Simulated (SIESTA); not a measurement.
## NaMgF3 under changes of volume

One of the cells (12.334 Å³/atom); the others are scaled copies at fixed shape and fractional positions:

```
Mg Na F
1.0
     3.95084    0.00000    0.00000
     0.00000    3.95084    0.00000
     0.00000    0.00000    3.95084
Mg Na F
1 1 3
Cartesian
  1.9754 1.9754 1.9754
  0.0000 0.0000 0.0000
  0.0000 1.9754 1.9754
  1.9754 0.0000 1.9754
  1.9754 1.9754 0.0000
```

The cell comes from a database or a generator and needn't be the stable form of this composition.

```yaml
Program: SIESTA 5.4.2
Functional: LDA
Potentials_or_basis: PseudoDojo 0.4 standard (LDA files)
Basis: DZP (energy shift 0.003 Ry; two zetas on semicore shells)
Grid_cutoff: 800 Ry
Energy_shift: 0.003 Ry
k_mesh: 5 × 5 × 5
Occupations: fermi-dirac, width 0.05 eV
Spin: no spin polarisation
```

| volume (Å³/atom) | energy over the lowest point (meV/atom) | pressure (GPa) | gap on the mesh (eV) |
| --- | --- | --- | --- |
| 11.594 | 0.00 | -1.2 | 5.94 |
| 11.840 | 3.05 | -2.8 | 5.83 |
| 12.087 | 8.51 | -4.3 | 5.73 |
| 12.334 | 16.12 | -5.6 | 5.64 |
| 12.581 | 25.70 | -6.8 | 5.54 |
| 12.827 | 37.00 | -7.8 | 5.45 |
| 13.074 | ? | ? | ? |

What does the run at 13.074 Å³/atom give?

Energy over the lowest point 49.82 meV/atom; pressure -8.8 GPa; gap on the mesh 5.37 eV.

Worked out: A Birch-Murnaghan fit of order 3 (a polynomial in V^(-2/3)) to the other rows has its minimum at 11.43 Å³/atom, just outside them, with B0 = V·E''(V) = 85 GPa and B' = 3.7. It gives 49.95 meV/atom at 13.074 Å³/atom, against the run's 49.82, and -dE/dV = -8.9 GPa, against -8.8. A straight line through the other rows of the gap, of slope -4.82 eV per unit of ln V, extrapolates to 5.36 eV, against the run's 5.37.

Energies are extrapolated to zero smearing.

Caveats: an odd mesh through Γ misses points on the zone boundary, where band edges often lie; the basis of atomic orbitals isn't converged, which shifts pressures, moduli and gaps.

Run times: 7 timed runs behind this (LDA single point; inputs of 5 atoms) took 40 to 48 s of wall time each (median 44 s), on one thread of Arm Neoverse V2. Launch command of the longest: `siesta < NaMgF3.fdf > NaMgF3.out 2>&1`. The hosts were shared, so the times are rough.
